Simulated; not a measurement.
# WO2 at several levels of theory

Method: plane-wave DFT with PAW. The atoms stay where they are, in a cell that isn't relaxed at these levels; pressure is positive in compression. Spin–orbit coupling is left out, which matters for the gaps of heavy elements.

```xyz
6
Lattice="3.2126 0.0000 0.0000 0.0000 4.8370 0.0000 -3.1779 0.0000 4.8044" Properties=species:S:1:pos:R:3 pbc="T T T"
W     0.0000    2.4185    0.0000
W    -1.5889    0.0000    2.4022
O     1.6250    3.3750    0.9803
O    -0.0013    0.9565    1.4219
O    -1.5903    1.4621    3.8241
O     0.0360    3.8806    3.3826
```

| Property | Result |
| --- | --- |
| occupation rule | Gaussian smearing, 0.1 eV |
| spin treatment | unpolarised |

| functional | mesh | cutoff (eV) | gap on mesh (eV) | P (GPa) | largest force (eV/Å) |
| --- | --- | --- | --- | --- | --- |
| PBE | 14×8×8 | 420 | metal | -18.8 | 0.272 |
| LDA | 14×8×8 | 420 | metal | -31.0 | 0.199 |
| PBEsol | 14×8×8 | 420 | metal | -25.8 | 0.237 |
| r2SCAN | 14×8×8 | 500 | metal | -24.6 | 0.297 |

Rough cost on one shared core, as a multiple of the first run's: LDA 0.7, PBEsol 0.7, r2SCAN 1.4.

Cost: 4 runs of about 2.5 core-minutes in all, on Intel Xeon Processor @ 2.70GHz (shared hosts).